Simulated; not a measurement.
Start of a relaxation, (111) slab as cut from the bulk (ZrSi2, Cmcm (No. 63), (1 1 1) face):

```xyz
30
Lattice="5.1838 0.0000 0.0000 -1.3021 7.3973 0.0000 0.0000 0.0000 26.9840" Properties=species:S:1:pos:R:3 pbc="T T T"
Si    3.2244    6.9641    7.5000
Zr    0.6325    6.2362    7.6295
Zr    3.2244    2.0693    8.3710
Si    0.6325    1.3414    8.5005
Si   -0.6696    4.3831    9.2756
Si    1.9223    4.3765    9.2768
Si    1.9223    0.0208   10.0518
Zr    3.2121    6.6903   10.1813
Zr    0.6201    2.5234   10.9228
Si    3.2121    1.7955   11.0523
Si    1.9099    4.8372   11.8274
Si   -0.6820    4.8305   11.8286
Si    4.5018    0.4749   12.6036
Zr    0.6078    7.1443   12.7331
Zr    3.1997    2.9775   13.4746
Si    0.6078    2.2495   13.6041
Si   -0.6944    5.2913   14.3792
Si    1.8976    5.2846   14.3804
Si    1.8976    0.9290   15.1554
Zr    4.4895    0.2011   15.2849
Zr    0.5954    3.4315   16.0264
Si    3.1873    2.7036   16.1559
Si    1.8852    5.7453   16.9310
Si   -0.7067    5.7387   16.9322
Si    4.4771    1.3830   17.7072
Zr    1.8852    0.6551   17.8367
Zr    3.1750    3.8856   18.5782
Si    0.5830    3.1577   18.7077
Si   -0.7191    6.1994   19.4828
Si    1.8728    6.1928   19.4840
```

Computed with DFT PBEsol, scalar-relativistic, plane waves, PAW. Cutoff 420 eV; k points 7×5×1 on the computed 30-atom cell (Γ-centred); Gaussian smearing, width 0.10 eV; no spin polarisation. A dipole correction removes the field between periodic images along c.

All atoms are free. The cell is fixed. Force threshold 0.02 eV/Å.

```csv
step,E − E_final (eV),largest force (eV/Å)
1,0.903,1.440
2,0.232,0.970
3,0.048,0.382
4,0.014,0.166
5,0.005,0.105
6,0.001,0.041
7,0.000,0.026
8,0.000,0.010
```

Q: What is the final structure?

A:
```
CELL_PARAMETERS angstrom
5.18383 0.00000 0.00000
-1.30214 7.39735 0.00000
0.00000 0.00000 26.98396
ATOMIC_POSITIONS crystal
Si 0.85498 0.95540 0.27380
Zr 0.33572 0.85096 0.28770
Zr 0.69846 0.27434 0.31470
Si 0.17714 0.17939 0.30762
Si 0.01880 0.59327 0.34233
Si 0.52009 0.59150 0.34177
Si 0.37352 0.01213 0.37338
Zr 0.85128 0.91014 0.37773
Zr 0.20418 0.33736 0.40448
Si 0.68183 0.24440 0.41111
Si 0.53242 0.65249 0.43681
Si 0.03103 0.65315 0.43700
Si 0.88568 0.06248 0.46810
Zr 0.36213 0.96698 0.47244
Zr 0.71620 0.40055 0.50016
Si 0.19266 0.30546 0.50431
Si 0.04366 0.71353 0.53179
Si 0.54384 0.71312 0.53187
Si 0.39578 0.12769 0.56226
Zr 0.87233 0.03141 0.56748
Zr 0.23127 0.46054 0.59455
Si 0.71060 0.35220 0.60187
Si 0.55455 0.77518 0.62572
Si 0.05456 0.77442 0.62523
Si 0.89406 0.17129 0.67232
Zr 0.37644 0.09440 0.66061
Zr 0.74094 0.52669 0.68746
Si 0.21544 0.42653 0.69871
Si 0.08042 0.82723 0.71419
Si 0.58810 0.84719 0.71384
```

Cost: 1 run of about 66 core-minutes, on Arm Neoverse V2 (shared hosts).